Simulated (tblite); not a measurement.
**GFN1-xTB (tblite) on BiF3: a test of settings**

Aim: start from a run with usual settings and see what each changed setting does to the results.

Computed with tblite 0.8.0 (GFN1-xTB (tblite), atoms fixed, no spin polarisation, unless a step's input says otherwise).

## (1) The system as given

The structure is cubic, space group Fm-3m (No. 225). The conventional cell has a = 5.686 Å, b = 5.686 Å, c = 5.686 Å, α = 90.00°, β = 90.00°, γ = 90.00°. Around Bi (site symmetry m-3m) lie 8 F at 2.46 Å. Around F (site symmetry m-3m) lie 8 F at 2.46 Å. Around F (site symmetry -43m) lie 4 Bi at 2.46 Å and 4 F at 2.46 Å.

As a file:

```
CELL_PARAMETERS angstrom
0.00000 2.84296 2.84296
2.84296 0.00000 2.84296
2.84296 2.84296 0.00000
ATOMIC_POSITIONS crystal
Bi 0.00000 0.00000 0.00000
F 0.50000 0.50000 0.50000
F 0.25000 0.25000 0.25000
F 0.75000 0.75000 0.75000
```

## (2) The reference run

run.py

```python
import json
from ase import Atoms
from ase.build import make_supercell
from ase.units import Bohr, GPa, Hartree
from tblite.interface import Calculator

atoms = Atoms(['Bi', 'F', 'F', 'F'],
              cell=[[0.0, 2.842961, 2.842961], [2.842961, 0.0, 2.842961], [2.842961, 2.842961, 0.0]],
              scaled_positions=[[0.0, -0.0, -0.0], [0.5, 0.5, 0.5], [0.25, 0.25, 0.25], [0.75, 0.75, 0.75]],
              pbc=True)
cluster = make_supercell(atoms, [[-2, 2, 2], [2, -2, 2], [2, 2, -2]])
calc = Calculator('GFN1-xTB', cluster.numbers, cluster.positions / Bohr, lattice=cluster.cell[:] / Bohr, periodic=cluster.pbc)
calc.set('temperature', 0.02 / Hartree)
calc.set('max-iter', 150)
res = calc.singlepoint()
levels = res.get('orbital-energies') * Hartree
nv = round(res.get('orbital-occupations').sum() / 2)
cells = len(cluster) // len(atoms)
out = {'energy_per_cell': res.get('energy') * Hartree / cells, 'homo': levels[nv - 1], 'lumo': levels[nv],
       'stress': (-res.get('virial') * Hartree / cluster.get_volume() / GPa).tolist(), 'charges': res.get('charges')[:len(atoms)].tolist(), 'electrons': 2 * nv / cells}
json.dump(out, open('results.json', 'w'))
for key, value in out.items():
    print(key, value)
```

On the command line:

```sh
python run.py
```

The log of the run:

```text
------------------------------------------------------------
  cycle        total energy    energy error   density error
------------------------------------------------------------
      1     -533.8629229036  -5.3326695E+02   1.1435690E+00
      2     -563.7367730190  -2.9873850E+01   2.2621689E-01
      3     -564.2904779944  -5.5370498E-01   2.0797586E-01
      4     -563.4965584842   7.9391951E-01   2.4575832E-01
      5     -550.9508216674   1.2545737E+01   6.8124068E-01
      6     -565.2729404123  -1.4322119E+01   9.9586841E-02
      7     -565.4897954716  -2.1685506E-01   5.3283994E-02
      8     -565.5784531004  -8.8657629E-02   1.3730056E-02
      9     -565.5840457226  -5.5926222E-03   4.5653992E-03
     10     -565.5847403089  -6.9458624E-04   2.6005750E-04
     11     -565.5847339314   6.3774685E-06   5.2545502E-04
     12     -565.5847337411   1.9033541E-07   5.2324120E-04
     13     -565.5847428843  -9.1432022E-06   1.8131067E-05
     14     -565.5847428948  -1.0501822E-08   3.2350155E-06
------------------------------------------------------------

 total:                                   6.569 sec
energy_per_cell -480.9482740125718
homo -15.822444780177594
lumo -13.14071358703135
stress [[-9.704677996657285, -5.8158875968646216e-06, -5.815887583438515e-06], [-5.8158875968412485e-06, -9.704677996657244, -5.815887582796856e-06], [-5.815887583439956e-06, -5.815887582788206e-06, -9.704677996657253]]
charges [1.04256547582105, -0.47897398453914897, -0.28179537905365715, -0.28178941632708443]
electrons 26.0
```

Run time: 7.2 s. Hardware: 1 thread of Intel Xeon at 2.60GHz (Ice Lake), shared host; peak memory 0.13 GiB.

Gap 2.68 eV; pressure -9.7 GPa. The 128 atoms of the cluster fold only a few k-points onto the zone centre, so gap and energy may not be converged in the cluster's size.

## (3) Change: mixer-damping = 0.7

Changes to run.py since step 2:

```diff
@@ -14,2 +14,3 @@
 calc.set('max-iter', 150)
+calc.set('mixer-damping', 0.7)
 res = calc.singlepoint()
```

On the command line:

```sh
python run.py
```

The log of the run:

```text
------------------------------------------------------------
  cycle        total energy    energy error   density error
------------------------------------------------------------
      1     -533.8629229036  -5.3326695E+02   1.1435690E+00
      2     -489.3874320999   4.4475491E+01   1.8954241E+00
      3     -556.3638040442  -6.6976372E+01   5.4804569E-01
      4     -560.6852230763  -4.3214190E+00   3.9831704E-01
      5     -564.3772059658  -3.6919829E+00   1.9099148E-01
      6     -563.9898402605   3.8736571E-01   2.2105172E-01
      7     -565.5640920099  -1.5742517E+00   2.3307977E-02
      8     -565.5553554828   8.7365271E-03   3.1015834E-02
      9     -565.5691346742  -1.3779191E-02   2.2771172E-02
     10     -565.5841072930  -1.4972619E-02   4.3612738E-03
     11     -565.5847005871  -5.9329409E-04   1.0889131E-03
     12     -565.5847388312  -3.8244062E-05   3.3996145E-04
     13     -565.5847423882  -3.5570397E-06   1.4161953E-04
     14     -565.5847424032  -1.5009050E-08   1.2291198E-04
     15     -565.5847428319  -4.2861950E-07   4.4001378E-05
     16     -565.5847428857  -5.3835151E-08   1.6491314E-05
------------------------------------------------------------

 total:                                   7.438 sec
energy_per_cell -480.9482740048404
homo -15.822438764811125
lumo -13.140800409063432
stress [[-9.7047323138705, -5.815416063005215e-06, -5.8154160602953965e-06], [-5.815416062981849e-06, -9.70473231387054, -5.8154160600953264e-06], [-5.815416060296846e-06, -5.815416060086679e-06, -9.704732313870464]]
charges [1.0425253045295924, -0.47895821952818873, -0.281783089758729, -0.2817773563402901]
electrons 26.0
```

It took 8 s on 1 thread of Intel Xeon at 2.60GHz (Ice Lake), shared host; peak memory 0.13 GiB.

Against the reference run the gap moves by 0.00 eV and the energy by 0.0 meV/atom.

## (4) Change: temperature = 0.001

Changes to run.py since step 3:

```diff
@@ -12,5 +12,4 @@
 calc = Calculator('GFN1-xTB', cluster.numbers, cluster.positions / Bohr, lattice=cluster.cell[:] / Bohr, periodic=cluster.pbc)
-calc.set('temperature', 0.02 / Hartree)
+calc.set('temperature', 0.001 / Hartree)
 calc.set('max-iter', 150)
-calc.set('mixer-damping', 0.7)
 res = calc.singlepoint()
```

On the command line:

```sh
python run.py
```

The log of the run:

```text
------------------------------------------------------------
  cycle        total energy    energy error   density error
------------------------------------------------------------
      1     -533.8629229036  -5.3326695E+02   1.1435690E+00
      2     -563.7367730190  -2.9873850E+01   2.2621689E-01
      3     -564.2904779944  -5.5370498E-01   2.0797586E-01
      4     -563.4965584842   7.9391951E-01   2.4575832E-01
      5     -550.9508216674   1.2545737E+01   6.8124068E-01
      6     -565.2729404123  -1.4322119E+01   9.9586841E-02
      7     -565.4897954716  -2.1685506E-01   5.3283994E-02
      8     -565.5784531004  -8.8657629E-02   1.3730056E-02
      9     -565.5840457226  -5.5926222E-03   4.5653992E-03
     10     -565.5847403089  -6.9458624E-04   2.6005750E-04
     11     -565.5847339314   6.3774685E-06   5.2545502E-04
     12     -565.5847337411   1.9033541E-07   5.2324120E-04
     13     -565.5847428843  -9.1432022E-06   1.8131067E-05
     14     -565.5847428948  -1.0501822E-08   3.2350155E-06
------------------------------------------------------------

 total:                                   6.663 sec
energy_per_cell -480.9482740125718
homo -15.822444780177594
lumo -13.14071358703135
stress [[-9.704677996657285, -5.8158875968646216e-06, -5.815887583438515e-06], [-5.8158875968412485e-06, -9.704677996657244, -5.815887582796856e-06], [-5.815887583439956e-06, -5.815887582788206e-06, -9.704677996657253]]
charges [1.04256547582105, -0.47897398453914897, -0.28179537905365715, -0.28178941632708443]
electrons 26.0
```

Run time: 7.3 s. Hardware: 1 thread of Intel Xeon at 2.60GHz (Ice Lake), shared host; peak memory 0.13 GiB.

Against the reference run the gap moves by 0.00 eV and the energy by 0.0 meV/atom.

## (5) Change: accuracy = 0.01

Changes to run.py since step 4:

```diff
@@ -12,4 +12,5 @@
 calc = Calculator('GFN1-xTB', cluster.numbers, cluster.positions / Bohr, lattice=cluster.cell[:] / Bohr, periodic=cluster.pbc)
-calc.set('temperature', 0.001 / Hartree)
+calc.set('temperature', 0.02 / Hartree)
 calc.set('max-iter', 150)
+calc.set('accuracy', 0.01)
 res = calc.singlepoint()
```

On the command line:

```sh
python run.py
```

The log of the run:

```text
------------------------------------------------------------
  cycle        total energy    energy error   density error
------------------------------------------------------------
      1     -533.8629229036  -5.3326695E+02   1.1435690E+00
      2     -563.7367730190  -2.9873850E+01   2.2621689E-01
      3     -564.2904779944  -5.5370498E-01   2.0797586E-01
      4     -563.4965584842   7.9391951E-01   2.4575832E-01
      5     -550.9508216674   1.2545737E+01   6.8124068E-01
      6     -565.2729404123  -1.4322119E+01   9.9586841E-02
      7     -565.4897954716  -2.1685506E-01   5.3283994E-02
      8     -565.5784531004  -8.8657629E-02   1.3730056E-02
      9     -565.5840457226  -5.5926222E-03   4.5653992E-03
     10     -565.5847403089  -6.9458624E-04   2.6005750E-04
     11     -565.5847339314   6.3774685E-06   5.2545502E-04
     12     -565.5847337411   1.9033541E-07   5.2324120E-04
     13     -565.5847428843  -9.1432022E-06   1.8131067E-05
     14     -565.5847428948  -1.0501822E-08   3.2350155E-06
     15     -565.5847428951  -3.1059244E-10   1.0584433E-06
     16     -565.5847428951  -3.7744030E-11   7.3387081E-09
------------------------------------------------------------

 total:                                   7.017 sec
energy_per_cell -480.9482740128676
homo -15.822442833036693
lumo -13.140727642753879
stress [[-9.704684449382345, -5.8158202454199445e-06, -5.815820247931345e-06], [-5.81582024539657e-06, -9.704684449382318, -5.815820217014646e-06], [-5.815820247932787e-06, -5.815820217005995e-06, -9.70468444938224]]
charges [1.0425589148660932, -0.4789711765592999, -0.28179331523862516, -0.2817878414531374]
electrons 26.0
```

Run time: 7.6 s. Hardware: 1 thread of Intel Xeon at 2.60GHz (Ice Lake), shared host; peak memory 0.13 GiB.

Against the reference run the gap moves by 0.00 eV and the energy by 0.0 meV/atom.

## (6) Change: temperature = 2.0

Changes to run.py since step 5:

```diff
@@ -12,5 +12,4 @@
 calc = Calculator('GFN1-xTB', cluster.numbers, cluster.positions / Bohr, lattice=cluster.cell[:] / Bohr, periodic=cluster.pbc)
-calc.set('temperature', 0.02 / Hartree)
+calc.set('temperature', 2.0 / Hartree)
 calc.set('max-iter', 150)
-calc.set('accuracy', 0.01)
 res = calc.singlepoint()
```

On the command line:

```sh
python run.py
```

The log of the run:

```text
------------------------------------------------------------
  cycle        total energy    energy error   density error
------------------------------------------------------------
      1     -546.4084636641  -5.4581249E+02   1.0235903E+00
      2     -569.2173215079  -2.2808858E+01   4.1092303E-01
      3     -573.3159475026  -4.0986260E+00   1.9136869E-01
      4     -571.7993300572   1.5166174E+00   2.9171790E-01
      5     -573.2602795341  -1.4609495E+00   1.8944003E-01
      6     -574.3249712798  -1.0646917E+00   1.0019545E-02
      7     -574.3394477500  -1.4476470E-02   9.5589482E-03
      8     -574.3424350526  -2.9873026E-03   3.7562852E-04
      9     -574.3424432874  -8.2348053E-06   1.1730091E-04
     10     -574.3424437352  -4.4779677E-07   3.9595985E-05
     11     -574.3424437695  -3.4229402E-08   3.7684766E-05
     12     -574.3424438037  -3.4233608E-08   4.8530148E-06
------------------------------------------------------------

 total:                                   5.929 sec
energy_per_cell -488.3954358912793
homo -16.27243491425064
lumo -10.721412086244039
stress [[41.87463486587758, -4.09746951881409e-06, -4.097469538990904e-06], [-4.097469518789503e-06, 41.87463486587758, -4.0974695296511016e-06], [-4.097469538992733e-06, -4.09746952964234e-06, 41.87463486587754]]
charges [0.8081137418505204, -0.2938152733956829, -0.2571557994840523, -0.257148209453127]
electrons 26.0
```

It took 6.5 s on 1 thread of Intel Xeon at 2.60GHz (Ice Lake), shared host; peak memory 0.13 GiB.

Against the reference run the gap moves by +2.87 eV and the energy by -1861.8 meV/atom. At a high electronic temperature the free energy holds a large −TS term.

## (7) Change: cluster = 1x1x1

Changes to run.py since step 6:

```diff
@@ -10,5 +10,5 @@
               pbc=True)
-cluster = make_supercell(atoms, [[-2, 2, 2], [2, -2, 2], [2, 2, -2]])
+cluster = make_supercell(atoms, [[-1, 1, 1], [1, -1, 1], [1, 1, -1]])
 calc = Calculator('GFN1-xTB', cluster.numbers, cluster.positions / Bohr, lattice=cluster.cell[:] / Bohr, periodic=cluster.pbc)
-calc.set('temperature', 2.0 / Hartree)
+calc.set('temperature', 0.02 / Hartree)
 calc.set('max-iter', 150)
```

On the command line:

```sh
python run.py
```

The log of the run:

```text
------------------------------------------------------------
  cycle        total energy    energy error   density error
------------------------------------------------------------
      1     -66.80441436509  -6.6729917E+01   1.1375573E+00
      2     -70.57081667370  -3.7664023E+00   2.2959247E-01
      3     -70.61928021373  -4.8463540E-02   2.1776334E-01
      4     -70.74651404698  -1.2723383E-01   1.1284635E-01
      5     -70.79529223694  -4.8778190E-02   4.3408083E-02
      6     -70.80250177434  -7.2095374E-03   1.3479754E-02
      7     -70.80325689312  -7.5511879E-04   1.8950815E-03
      8     -70.80326852600  -1.1632874E-05   9.2112647E-04
      9     -70.80327208296  -3.5569651E-06   9.5972328E-05
     10     -70.80327212111  -3.8148983E-08   1.4553493E-05
------------------------------------------------------------

 total:                                   0.130 sec
energy_per_cell -481.6637923689774
homo -16.592182538753008
lumo -12.502950566497365
stress [[-11.51794137800897, -1.0330296518113837e-05, -1.0330296559771289e-05], [-1.0330296518177161e-05, -11.517941378008878, -1.0330296496887041e-05], [-1.0330296559769417e-05, -1.0330296496862787e-05, -11.517941378008919]]
charges [1.023647398782305, -0.3360955671892709, -0.34378117374830675, -0.34377463539736697]
electrons 26.0
```

Run time: 0.77 s. Hardware: 1 thread of Intel Xeon at 2.60GHz (Ice Lake), shared host; peak memory 0.093 GiB.

Against the reference run the gap moves by +1.41 eV and the energy by -178.9 meV/atom. One cell at the zone centre alone can't describe the crystal.

## (8) What moved

| change | ends | gap (eV) | energy (meV/atom) | pressure (GPa) | time |
| --- | --- | --- | --- | --- | --- |
| none | converged | 2.68 | 0 | -9.7 | 7.2 s |
| mixer-damping = 0.7 | converged | 0.00 | 0.0 | 0.0 | 8 s |
| temperature = 0.001 | converged | 0.00 | 0.0 | 0.0 | 7.3 s |
| accuracy = 0.01 | converged | 0.00 | 0.0 | 0.0 | 7.6 s |
| temperature = 2.0 | converged | +2.87 | -1861.8 | +51.6 | 6.5 s |
| cluster = 1x1x1 | converged | +1.41 | -178.9 | -1.8 | 0.77 s |

The first row holds values, the others changes from it. Keys are the program's: temperature in eV (tblite) or K (CP2K), cutoffs in Ry, CUTOFP in Å. Among the numerical settings, temperature = 2.0 moves the energy most (-1861.8 meV/atom). The changed runs test settings; they are no properties of the crystal.
